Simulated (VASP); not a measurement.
The numbers below are computed, except where a source is named.
# Relaxation of the cell: plain input against converged settings

Plain means here: the program's defaults. The error is the difference from a run with the tightest settings of the same material.

| Material | Functional | Tolerance | Cell volume: error | Lattice lengths: error | Shortest distances from each atom, periodic images included: error (Å) | Worst error over its tolerance |
|---|---|---|---|---|---|---|
| CsBr (Pm-3m) | revPBE | cell volume within 0.2 %; lattice lengths within 0.1 %; shortest distances from each atom, periodic images included within 0.005 Å | 4.3 % | 1.4 % | 0.0567 | 21 |
| Al₂Pt (Fm-3m) | SCAN | cell volume within 1 %; lattice lengths within 0.4 %; shortest distances from each atom, periodic images included within 0.02 Å | 0.14 % | 0.048 % | 0.001 | 0.14 |
| BP (F-43m) | MS2 | cell volume within 0.05 %; lattice lengths within 0.03 %; shortest distances from each atom, periodic images included within 0.002 Å | 0.28 % | 0.092 % | 0.0018 | 5.5 |
| BeSe (F-43m) | LDA | cell volume within 0.2 %; lattice lengths within 0.1 %; shortest distances from each atom, periodic images included within 0.005 Å | 0.0007 % | 0.00028 % | 0.0000 | 0.0035 |
| Cu (Fm-3m) | LDA+U | cell volume within 0.2 %; lattice lengths within 0.1 %; shortest distances from each atom, periodic images included within 0.005 Å | 0.65 % | 0.22 % | 0.0054 | 3.3 |
| Sr (Fm-3m) | PBE | cell volume within 1 %; lattice lengths within 0.4 %; shortest distances from each atom, periodic images included within 0.02 Å | 0.31 % | 0.1 % | 0.004 | 0.31 |
| MoTe₂ (P6_3/mmc) | PBEsol | cell volume within 0.2 %; lattice lengths within 0.1 %; shortest distances from each atom, periodic images included within 0.005 Å | 2.6 % | 1.6 % | 0.0183 | 16 |
| Si (Fd-3m) | PBE | cell volume within 1 %; lattice lengths within 0.4 %; shortest distances from each atom, periodic images included within 0.02 Å | 0.47 % | 0.16 % | 0.004 | 0.47 |
| BAs (F-43m) | PBEsol | cell volume within 0.2 %; lattice lengths within 0.1 %; shortest distances from each atom, periodic images included within 0.005 Å | 0.24 % | 0.079 % | 0.0016 | 1.2 |
| PbSe (Fm-3m) | r2SCAN | cell volume within 0.2 %; lattice lengths within 0.1 %; shortest distances from each atom, periodic images included within 0.005 Å | 1.8 % | 0.59 % | 0.0182 | 8.8 |

6 of the 10 plain inputs miss the tolerance; the largest miss is CsBr (Pm-3m), at 21 times it.

Time and hardware: 10 timed runs behind this took 3.7 min to 2.7 h of wall time each (median 13 min), on 1 to 8 MPI ranks of various AMD EPYC and Intel Xeon processors. For example: LDA relaxation (2 atoms), 3.7 min on one MPI rank; LDA+U relaxation, 8.6 min on 2 MPI ranks; revPBE relaxation (2 atoms), 11 min on one MPI rank; MS2 relaxation (2 atoms), 36 min on one MPI rank; PBEsol relaxation (2 runs, 2 to 6 atoms), 4.5 min to 2.7 h each on 1 to 4 MPI ranks; SCAN relaxation (3 atoms), 1.9 h on 8 MPI ranks. Launch command of the longest: `mpirun -np 4 vasp_std > vasp.out`. The times give a sense of scale, and aren't a controlled comparison. The hosts were shared with other jobs, which can slow a run.
